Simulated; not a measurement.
**³³S NMR of the central transition in Lu₂CdS₄**

Cell: a computed structure from the Materials Project (it need not be an observed phase), taken as it stands.

Space group Fd-3m:1 (No. 227); a = 11.0438 Å.

| site | Wyckoff | site symmetry | x | y | z |
| --- | --- | --- | --- | --- | --- |
| Lu | 16c | .-3m | 0.6250 | 0.3750 | 0.8750 |
| Cd | 8b | -43m | 0.0000 | 0.0000 | 0.5000 |
| S | 32e | .3m | 0.8666 | 0.8666 | 0.3666 |

One atom of each set is listed; the run and its k-mesh use a cell of 14 atoms with edges of 7.81, 7.81, 7.81 Å.

Computed with an electronic-structure code: DFT, PBE, plane waves and PAW, scalar-relativistic, 420 eV cutoff, Γ-centred 5×5×5 k-points, Fermi–Dirac smearing 0.02 eV.

³³S has I = 3/2 and Q = -69.40 mb (Pyykkö 2018); at 9.4 T its Larmor frequency is ν₀ = 30.8 MHz. Only the quadrupole interaction is simulated: positions count from each site's isotropic chemical shift, and shift anisotropy, dipolar and J coupling are left out.

Simulated pattern of one S site (static powder, Gaussian broadening 20 kHz):

offset (kHz), height and a bar:
```
   -295.4          1 
   -280.1         31 #########
   -264.9        100 ##############################
   -249.6         80 ########################
   -234.4         56 #################
   -219.1         46 ##############
   -203.9         41 ############
   -188.6         38 ###########
   -173.3         35 ##########
   -158.1         33 ##########
   -142.8         32 #########
   -127.6         30 #########
   -112.3         30 #########
    -97.1         29 #########
    -81.8         28 ########
    -66.6         28 ########
    -51.3         28 ########
    -36.0         28 ########
    -20.8         28 ########
     -5.5         26 ########
      9.7         23 #######
     25.0         22 #######
     40.2         23 #######
     55.5         25 #######
     70.8         27 ########
     86.0         29 #########
    101.3         33 ##########
    116.5         40 ############
    131.8         56 #################
    147.0         71 #####################
    162.3         22 ######
    177.6          1
```

Question: Which |C_Q| and η does the pattern imply?

Answer: The pattern spans 421 kHz before broadening and its centre of gravity is at -80.8 kHz, which fixes P_Q; the places of the horns and steps fix η. That gives P_Q = 9.97 MHz, |C_Q| = 9.97 MHz and η = 0.00. The sign of C_Q can't be read from the pattern.

An axis of threefold or higher order runs through S, so V_zz lies along it and η is zero.

With ν_Q/ν₀ up to 0.16, terms beyond second order are no longer negligible.

Without spin–orbit coupling the gradients at and beside Lu can be off by some per cent, at some sites by more.

Hardware: 1 thread of Arm Neoverse V1 (aarch64; 8 cores open to the job, memory cap 2.5 GiB, no GPU), a shared host with a load of 0.4 a core. Wall time 52 s, CPU time 52 s, peak memory 0.83 GiB.
